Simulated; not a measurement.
**Cu3Pt under changes of volume**

One of the cells (12.766 Å³/atom); the others are scaled copies at fixed shape and fractional positions:

```
Pt Cu
1.0
     3.71000    0.00000    0.00000
     0.00000    3.71000    0.00000
     0.00000    0.00000    3.71000
Pt Cu
1 3
Cartesian
  0.0000 0.0000 0.0000
  1.8550 1.8550 0.0000
  1.8550 0.0000 1.8550
  0.0000 1.8550 1.8550
```

- Program: an electronic-structure code
- Functional: LDA
- Potentials or basis: built-in PAW
- Cutoff: 420 eV (not typed: the program's choice for these potentials)
- k mesh: 7 × 7 × 7
- Occupations: fermi-dirac, width 0.05 eV
- Spin: no spin polarisation

```csv
volume (Å³/atom),energy over the lowest point (meV/atom),pressure (GPa)
12.000,0.00,-0.6
12.256,?,?
12.511,15.35,-8.7
12.766,31.86,-12.0
13.022,53.31,-14.9
13.277,79.07,-17.4
13.532,108.59,-19.6
```

Q: What does the run at 12.256 Å³/atom give?

A: Energy over the lowest point 4.47 meV/atom; pressure -4.9 GPa.

Worked out: A Birch-Murnaghan fit of order 3 (a polynomial in V^(-2/3)) to the other rows has its minimum at 11.97 Å³/atom, just outside them, with B0 = V·E''(V) = 217 GPa and B' = 5.0. It gives 4.49 meV/atom at 12.256 Å³/atom, against the run's 4.47, and -dE/dV = -4.9 GPa, against -4.9.

Energies are extrapolated to zero smearing.

Caveats: the PAW data sets come from PBE, with cores solved anew for the run's functional, which leaves a small shift of forces and pressure.

Run times: 7 timed runs behind this (LDA single point; inputs of 4 atoms) needed 2.5 to 4.6 s of wall time each (median 3.6 s), on one thread of Intel Xeon at 2.3 GHz. Launch command: `dft run input.yaml --threads 1 --pin off --max-ram 3584MiB --backend cpu --events-out ev --progress --plain --runs-dir out`. The hosts were shared with other jobs. The program was a development build.
